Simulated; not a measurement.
**GdSi2Ru2: the effect of functional**

Crystal: GdSi2Ru2.

```
CELL_PARAMETERS angstrom
-2.08809 2.08809 4.80359
2.08809 -2.08809 4.80359
2.08809 2.08809 -4.80359
ATOMIC_POSITIONS crystal
Gd 0.00000 0.00000 0.00000
Ru 0.75000 0.25000 0.50000
Ru 0.25000 0.75000 0.50000
Si 0.63350 0.63350 0.00000
Si 0.36650 0.36650 0.00000
```

The cell is a database's computed one.

Alike in all runs:

```yaml
Program: an electronic-structure code
Task: projected density of states
Potentials_or_basis: built-in PAW
k_mesh: 9 × 9 × 9
Occupations: fermi-dirac, width 0.05 eV
Spin: collinear spin, ferromagnetic start
Starting_moments: "[7.0, 1.0, 1.0, 0.0, 0.0] μB"
```

```csv
functional,cutoff,pressure (GPa),moment (μB),largest force (eV/Å)
LDA,420 eV (not typed: the program's choice for these potentials),?,?,?
PBEsol,420 eV (not typed: the program's choice for these potentials),-3.1,7.09,0.03
r2SCAN,500 eV (not typed: the program's choice for these potentials),-0.3,7.19,0.06
```

Problem. What does the run with functional LDA give?

Solution. Pressure -6.7 GPa; moment 7.07 μB; largest force 0.14 eV/Å.

Caveats: spin-orbit coupling is left out, which moves the levels of the heavy elements; without U or exact exchange the f levels are misplaced, which can close gaps and shift moments and volumes; the PAW data sets come from PBE, with cores solved anew for the run's functional, which leaves a small shift of forces and pressure; the magnetic or orbital state may not be the lowest (some runs).

Timing: 3 timed runs behind this (inputs of 5 atoms) needed 2.4 to 3.7 min of wall time each, on one thread of Intel Xeon at 2.3 GHz. Launch command: `dft run input.yaml --threads 1 --pin off --max-ram 3584MiB --backend cpu --events-out ev --progress --plain --runs-dir out`. The hosts were shared, and the program was a development build.
